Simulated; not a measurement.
## Energy landscape near a SiW$_{3}$ structure

The calculation used an electronic-structure code, DFT PBE, scalar-relativistic, plane waves, PAW.

Settings: cutoff 420 eV, Γ-centred mesh 12×12×12 on the computed 4-atom cell, Gaussian smearing of 0.10 eV; no spin polarisation.

Reference cell:

```
CELL_PARAMETERS angstrom
-2.60617 2.60618 2.60618
2.60618 -2.60617 2.60618
2.60618 2.60618 -2.60618
ATOMIC_POSITIONS crystal
Si 0.00000 0.00000 0.00000
W 0.50000 0.50000 0.00000
W 0.50000 0.00000 0.50000
W 0.00000 0.50000 0.50000
```

Each variant moves atoms of this cell by the vectors given, if any (Å), and then applies a symmetric strain (tensor components, Cartesian axes). The reference cell isn't relaxed at this level. Energies are per atom at zero smearing, counted from the lowest variant. Pressure is positive in compression.

1. strain (xx yy zz yz xz xy, %) -0.73 -0.73 -0.73 -2.00 -2.00 -2.00; moves: Si1 (-0.137, -0.137, -0.137); W2 (0.080, -0.012, 0.069); W3 (-0.012, 0.069, 0.080); W4 (0.069, 0.080, -0.012)
2. strain (xx yy zz yz xz xy, %) -3.48 -3.48 -3.48 0.00 0.00 0.00
3. strain (xx yy zz yz xz xy, %) -3.02 -3.02 -3.02 0.00 0.00 0.00

(1) Order the variants by energy, lowest first.

(2) Order them by pressure, highest first.

Spin–orbit coupling is left out, which can shift energies with elements as heavy as these.

Answers

(1) 1 (0.0 meV/atom), 3 (21.7 meV/atom), 2 (53.7 meV/atom).

(2) 2 (24.53 GPa), 3 (20.53 GPa), 1 (8.92 GPa).

Time and hardware: 3 timed runs behind this (PBE single point; inputs of 4 atoms) took 12 s to 2 min of wall time each, on one thread (processor not recorded). Launch command: `dft run input.yaml --threads 1 --pin off --max-ram 1331MiB --backend cpu --events-out ev --progress --plain --runs-dir out`. The program was a development build.
